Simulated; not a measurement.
# MoSe2 (R3m): bands and what follows from them, part 2 of 2

What do the bands of MoSe2 (R3m) imply? The runs give effective masses.

DFT PBE with spin–orbit coupling, plane waves, PAW. Earlier steps stand in the parts before.

## 3. Levels about the band edges

input.yaml

```yaml
crystal:
  lattice:
    - [1.6459478239, 0.9502884192, 6.464412367]
    - [-1.6459478239, 0.9502884192, 6.464412367]
    - [0.0, -1.9005768384, 6.464412367]
  atoms:
    - { symbol: Mo, position: [0.6668375762, 0.6668375762, 0.6668375762] }
    - { symbol: Se, position: [0.2472727986, 0.2472727986, 0.2472727986] }
    - { symbol: Se, position: [0.4196562919, 0.4196562919, 0.4196562919] }
basis:
  ecutwfc: 420
  ecutrho_ratio: 4
kpoints:
  mp_grid: { grid: [10, 10, 10] }
hamiltonian:
  xc: pbe
scf:
  occupations: { method: gaussian, width: 0.05 }
output:
  forces: true
  stress: true
  eigenvalues: true
  populations: true
  eigenstates:
    kpoints:
      - [-0.5, -0.5, -0.5]
      - [-0.496856471, -0.503143529, -0.5]
      - [-0.503143529, -0.496856471, -0.5]
      - [-0.498185083, -0.498185083, -0.503629834]
      - [-0.501814917, -0.501814917, -0.496370166]
      - [-0.487653882, -0.487653882, -0.487653882]
      - [-0.512346118, -0.512346118, -0.512346118]
      - [-0.496493849, -0.50093947, -0.502566681]
      - [-0.503506151, -0.49906053, -0.497433319]
      - [-0.489047166, -0.493492787, -0.491269976]
      - [-0.510952834, -0.506507213, -0.508730024]
      - [-0.489986636, -0.489986636, -0.493836657]
      - [-0.510013364, -0.510013364, -0.506163343]
      - [-0.490009205, -0.49363904, -0.494967651]
      - [-0.509990795, -0.50636096, -0.505032349]
      - [0.0, 0.142857143, -0.214285714]
      - [0.003143529, 0.139713614, -0.214285714]
      - [-0.003143529, 0.146000672, -0.214285714]
      - [0.001814917, 0.14467206, -0.217915549]
      - [-0.001814917, 0.141042226, -0.21065588]
      - [0.012346118, 0.155203261, -0.201939596]
      - [-0.012346118, 0.130511025, -0.226631832]
      - [0.003506151, 0.141917673, -0.216852395]
      - [-0.003506151, 0.143796613, -0.211719034]
      - [0.010952834, 0.149364356, -0.20555569]
      - [-0.010952834, 0.136349929, -0.223015738]
      - [0.010013364, 0.152870507, -0.208122371]
      - [-0.010013364, 0.132843779, -0.220449058]
      - [0.009990795, 0.149218103, -0.209253365]
      - [-0.009990795, 0.136496182, -0.219318063]
    de_dk: true
    e_range: [-1.014059559211, 1.061488285783]
magnetization:
  noncollinear: true
  spin_orbit: true
```

Run with:

```bash
$ dft run input.yaml --threads 4 --pin off --max-ram 9216MiB --backend cpu --events-out ev --progress --plain --runs-dir out
```

Standard output (excerpt; [...] marks lines left out):

```text
Warning: RAYON_NUM_THREADS=4 ignored (pool sized by the plan → 4); use --threads N
[...]
Pseudopotentials: kind: paw_fr
Pseudopotential: Mo, paw_fr, valence charge 14, recommended cutoff 420 eV (normal), Mo.paw#standard-fr
Pseudopotential: Se, paw_fr, valence charge 16, recommended cutoff 420 eV (normal), Se.paw#standard-fr
Functional definition: PBE
[...]
non-collinear run that drives no moment, with spin-orbit: no starting moment large enough to seed its density (crystal.atoms[].spin), no starting occupations that ask for one, no magnetisation constraint and no magnetic field, so the semilocal B_xc is pinned to zero
Crystal: 3 atoms, lattice volume = 60.667 Å³
Basis set: ecut = 420 eV, 1209 PW (Γ), FFT grids on a1−a3, a2−a3, a3, exchange–correlation on 48×48×96 points (8 copies of the dense FFT grid, shifted against one another)
[...]
Absolute magnetization: 0.0000 μB (∫|m|)
  site 0: m = (+0.0000, +0.0000, +0.0000) μB, |m| = 0.0000 μB  (R = 1.04 Å)
  site 1: m = (+0.0000, +0.0000, +0.0000) μB, |m| = 0.0000 μB  (R = 1.04 Å)
  site 2: m = (+0.0000, +0.0000, +0.0000) μB, |m| = 0.0000 μB  (R = 1.04 Å)
Free energy (F): -15897.674894 eV
[...]
E sigma→0 (E₀):  -15897.674894 eV
Fermi energy:    12.824387 eV
[...]
--- Forces (eV/Å), atoms counted from 1 ---
  atom   1  Mo     0.00000000    -0.00000000     0.00083509
  atom   2  Se     0.00000000    -0.00000000    -0.00133257
  atom   3  Se    -0.00000000     0.00000000     0.00049763
[...]
--- Stress (GPa, compression-positive) ---
        2.835193       0.000000       0.000000
        0.000000       2.835193       0.000000
        0.000000       0.000000       2.692551
  P = ⅓ Tr σ = 2.7876 GPa (27.876 kbar)
--- Band table (eV; the first three rows and the last of 116) ---
[...]
--- Löwdin populations: 3 sites ---
  site symbol       q [e]
     0     Mo     13.7642
     1     Se     16.0373
     2     Se     16.0322
  spilling = 0.003617 (of n_electrons = 46.000000)
```

Run time: 1.7 min. Hardware: 4 threads of AMD EPYC (Zen 3), shared host; peak memory 1.1 GiB.

Read off: volume 20.222 Å³/atom, pressure 2.79 GPa, mesh gap 0.83 eV.

## 4. Levels about the band edges

Edit input.yaml of step 3 so:

```diff
@@ -40,17 +40,17 @@
       - [-0.509990795, -0.50636096, -0.505032349]
-      - [0.0, 0.142857143, -0.214285714]
-      - [0.003143529, 0.139713614, -0.214285714]
-      - [-0.003143529, 0.146000672, -0.214285714]
-      - [0.001814917, 0.14467206, -0.217915549]
-      - [-0.001814917, 0.141042226, -0.21065588]
-      - [0.012346118, 0.155203261, -0.201939596]
-      - [-0.012346118, 0.130511025, -0.226631832]
-      - [0.003506151, 0.141917673, -0.216852395]
-      - [-0.003506151, 0.143796613, -0.211719034]
-      - [0.010952834, 0.149364356, -0.20555569]
-      - [-0.010952834, 0.136349929, -0.223015738]
-      - [0.010013364, 0.152870507, -0.208122371]
-      - [-0.010013364, 0.132843779, -0.220449058]
-      - [0.009990795, 0.149218103, -0.209253365]
-      - [-0.009990795, 0.136496182, -0.219318063]
+      - [-0.003111999, 0.180463005, -0.202270083]
+      - [3.153e-05, 0.177319477, -0.202270083]
+      - [-0.006255527, 0.183606534, -0.202270083]
+      - [-0.001297081, 0.182277923, -0.205899917]
+      - [-0.004926916, 0.178648088, -0.198640248]
+      - [0.00923412, 0.192809124, -0.189923965]
+      - [-0.015458117, 0.168116887, -0.214616201]
+      - [0.000394152, 0.179523535, -0.204836763]
+      - [-0.006618149, 0.181402476, -0.199703402]
+      - [0.007840836, 0.186970219, -0.193540059]
+      - [-0.014064833, 0.173955792, -0.211000107]
+      - [0.006901366, 0.19047637, -0.196106739]
+      - [-0.013125363, 0.170449641, -0.208433426]
+      - [0.006878796, 0.186823966, -0.197237734]
+      - [-0.013102793, 0.174102045, -0.207302432]
     de_dk: true
```

Run with:

```bash
$ dft run input.yaml --threads 4 --pin off --max-ram 9216MiB --backend cpu --events-out ev --progress --plain --runs-dir out
```

Standard output (excerpt; [...] marks lines left out):

```text
Warning: RAYON_NUM_THREADS=4 ignored (pool sized by the plan → 4); use --threads N
[...]
Pseudopotentials: kind: paw_fr
Pseudopotential: Mo, paw_fr, valence charge 14, recommended cutoff 420 eV (normal), Mo.paw#standard-fr
Pseudopotential: Se, paw_fr, valence charge 16, recommended cutoff 420 eV (normal), Se.paw#standard-fr
Functional definition: PBE
[...]
non-collinear run that drives no moment, with spin-orbit: no starting moment large enough to seed its density (crystal.atoms[].spin), no starting occupations that ask for one, no magnetisation constraint and no magnetic field, so the semilocal B_xc is pinned to zero
Crystal: 3 atoms, lattice volume = 60.667 Å³
Basis set: ecut = 420 eV, 1209 PW (Γ), FFT grids on a1−a3, a2−a3, a3, exchange–correlation on 48×48×96 points (8 copies of the dense FFT grid, shifted against one another)
[...]
Absolute magnetization: 0.0000 μB (∫|m|)
  site 0: m = (+0.0000, +0.0000, +0.0000) μB, |m| = 0.0000 μB  (R = 1.04 Å)
  site 1: m = (+0.0000, +0.0000, +0.0000) μB, |m| = 0.0000 μB  (R = 1.04 Å)
  site 2: m = (+0.0000, +0.0000, +0.0000) μB, |m| = 0.0000 μB  (R = 1.04 Å)
Free energy (F): -15897.674894 eV
[...]
E sigma→0 (E₀):  -15897.674894 eV
Fermi energy:    12.824387 eV
[...]
--- Forces (eV/Å), atoms counted from 1 ---
  atom   1  Mo     0.00000000    -0.00000000     0.00083509
  atom   2  Se     0.00000000    -0.00000000    -0.00133257
  atom   3  Se    -0.00000000     0.00000000     0.00049763
[...]
--- Stress (GPa, compression-positive) ---
        2.835193       0.000000       0.000000
        0.000000       2.835193       0.000000
        0.000000       0.000000       2.692551
  P = ⅓ Tr σ = 2.7876 GPa (27.876 kbar)
--- Band table (eV; the first three rows and the last of 116) ---
[...]
--- Löwdin populations: 3 sites ---
  site symbol       q [e]
     0     Mo     13.7642
     1     Se     16.0373
     2     Se     16.0322
  spilling = 0.003617 (of n_electrons = 46.000000)
```

Run time: 1.8 min. Hardware: 4 threads of AMD EPYC (Zen 3), shared host; peak memory 1.1 GiB.

Result: volume 20.222 Å³/atom, pressure 2.79 GPa, gap on the mesh 0.83 eV.

## 5. Masses at the band edges

Effective masses from the curvatures, in electron masses (holes for the valence edge):

```tsv
edge	band from the edge	degeneracy	x	y	z	[110]	[111]
valence	1	2	0.89	0.89	1.32	0.89	1.01
valence	2	2	0.80	0.80	1.32	0.80	0.91
conduction	1	1	0.67	0.57	0.50	0.72	0.63
conduction	2	1	0.70	0.61	0.50	0.75	0.66
```

The edges lie at k = (-0.50, -0.50, -0.50) and (0.00, 0.18, -0.20).

## 6. What came out

What follows sums up all 2 parts.

| quantity | value |
| --- | --- |
| gap | 0.84 eV on the path |
| mass at the valence edge, x y z | 0.89 0.89 1.32 |
| mass at the conduction edge, x y z | 0.67 0.57 0.50 |

What this shows: It has an indirect gap of 0.84 eV on the path (valence top at T, conduction bottom between Γ and S0). It is the Kohn-Sham gap of a semilocal functional; such gaps usually fall short of measured ones. Electrons are lighter than the top holes: the harmonic means over x, y and z are 0.57 and 1.00. An edge isn't at an exact extremum, so its masses are rough. No dispersion term is included, so distances between weakly bound layers or units are the least certain numbers.
